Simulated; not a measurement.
**SCF convergence of Co3W against the mixing preconditioner**

These are results of DFT r2SCAN, scalar-relativistic, plane waves, PAW, not measurements.

```
CELL_PARAMETERS angstrom
3.56687 0.00000 0.00000
0.00000 3.56687 0.00000
0.00000 0.00000 3.56687
ATOMIC_POSITIONS crystal
Co 0.50000 0.50000 0.00000
Co 0.50000 0.00000 0.50000
Co 0.00000 0.50000 0.50000
W 0.00000 0.00000 0.00000
```

* plane-wave cutoff: 500 eV
* Γ-centred k-mesh: 12×12×12
* occupation rule: Gaussian smearing, 0.1 eV
* list of starting moments (μB, in atom order): -0.53 -0.53 -0.53 0.2
* check for lower electronic states after the SCF: off

Each run starts from superposed atomic densities and uses the program's default quasi-Newton mixer with a history of 8, at most 120 iterations and the default threshold on the density residual; only the mixing preconditioner differs.

**Question.** Order these values of the mixing preconditioner from fewest iterations to most.
A. ldos
B. local-kerker
C. kerker

**Answer.** B (16 iterations), A (18 iterations), C (20 iterations).

```json
{"mixing preconditioner": "kerker", "iterations": "20", "converged": "yes", "density residual (eV) at iterations 1, 3, 5": "10 0.93 0.63"}
{"mixing preconditioner": "ldos", "iterations": "18", "converged": "yes", "density residual (eV) at iterations 1, 3, 5": "10 0.42 0.19"}
{"mixing preconditioner": "local-kerker", "iterations": "16", "converged": "yes", "density residual (eV) at iterations 1, 3, 5": "10 0.72 0.32"}
```

Cost: 3 runs of about 7 core-minutes in all, on Intel Xeon Processor @ 2.50GHz (Skylake/Cascade Lake) (shared hosts).